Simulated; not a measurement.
**YbNi$_{2}$ in the program, single run**

Input:

```yaml
crystal:
  lattice:
    - [0.0, 3.52905979, 3.52905979]
    - [3.52905979, 0.0, 3.52905979]
    - [3.52905979, 3.52905979, 0.0]
  atoms:
    - { symbol: Ni, position: [0.625, 0.625, 0.625] }
    - { symbol: Ni, position: [0.125, 0.625, 0.625] }
    - { symbol: Ni, position: [0.625, 0.625, 0.125] }
    - { symbol: Ni, position: [0.625, 0.125, 0.625] }
    - { symbol: Yb, position: [0.0, 0.0, 0.0] }
    - { symbol: Yb, position: [0.25, 0.25, 0.25] }
  symmetry: { tolerance: 0.0003 }
kpoints:
  mp_grid: { grid: [5, 5, 5], shift: [0, 0, 0] }
magnetization:
  spin_polarized: false
scf:
  occupations: { method: fermi_dirac }
  max_iter: 75
hamiltonian:
  pseudopotentials: { kind: paw }
  xc: r2scan
basis:
  ecutwfc: 500
output:
  forces: true
  stress: true
  eigenvalues: true
total_charge: 10
```

Run with:

```bash
dft run input.yaml --threads 1 --pin off --max-ram 2560MiB --backend cpu --events-out ev --progress --plain --runs-dir out
```

Origin of the cell: a database entry, scaled a little.

The smearing width isn't typed, so it takes its default of 0.1 eV.

Output (shortened):

```
SCF iter   1: F=—  HF=-51286.460061 eV  Δρ=7.99e-1  dr2=3.39e2  dr2_τ=2.24e0  defer=3
SCF iter   2: F=—  HF=-51178.905504 eV  Δρ=6.22e-1  dr2=3.37e2  dr2_τ=6.36e0  defer=32
SCF iter   3: F=—  HF=-51227.080070 eV  Δρ=5.37e-1  dr2=1.94e2  dr2_τ=1.87e0  defer=17
SCF iter   4: F=—  HF=-51184.626274 eV  Δρ=3.37e-1  dr2=8.76e1  dr2_τ=4.22e-1  defer=3
[… 31 lines left out …]
SCF iter  36: F=-51161.316401 eV  HF=-51161.316422 eV  Δρ=1.47e-4  dr2=2.11e-5  dr2_τ=4.93e-8  defer=11
SCF iter  37: F=-51161.316420 eV  HF=-51161.316422 eV  Δρ=4.36e-5  dr2=1.88e-6  dr2_τ=3.92e-9  defer=11
SCF iter  38: F=-51161.316422 eV  HF=-51161.316423 eV  Δρ=2.66e-5  dr2=6.91e-7  dr2_τ=1.07e-9  defer=11
SCF iter  39: F=-51161.316423 eV  HF=-51161.316423 eV  Δρ=4.98e-6  dr2=1.82e-8  dr2_τ=2.02e-10
SCF 1 converged in 39 iterations: F = -51161.316423 eV  dr2 = 1.82e-8
SCF converged after 39 iterations
Free energy (F): -51161.316423 eV
Harris-Foulkes:  -51161.316423 eV  (|F-HF|=1.90e-8)
Internal energy: -51160.120110 eV  (E = F + TS)
E sigma→0 (E₀):  -51160.718267 eV
Entropy (-TS):   -1.196312 eV (-199.385 meV/atom)
[… 21 lines left out …]
  atom   2  Ni     0.000000    -0.000000    -0.000000
  atom   3  Ni     0.000000    -0.000000     0.000000
  atom   4  Ni     0.000000     0.000000     0.000000
  atom   5  Yb    -0.000000    -0.000000    -0.000000
  atom   6  Yb    -0.000000    -0.000000    -0.000000
  max |Σ_I F_I| component: 4.63e-18 eV/Å
--- Stress (GPa, compression-positive) ---
      116.209706      -0.000000       0.000000
       -0.000000     116.209706       0.000000
       -0.000000       0.000000     116.209706
  P = ⅓ Tr σ = 116.2097 GPa (1162.097 kbar)
```

**Question.** Why shouldn't this run be trusted?

**Answer.** It holds a charge that the system can't hold: `total_charge` typed as 10. The calculation finished and met its thresholds. Its numbers aren't properties of the system.

Time: 34 s on 1 thread of Arm Neoverse V1 (shared host), peak memory 0.69 GiB, from the program's own first density.
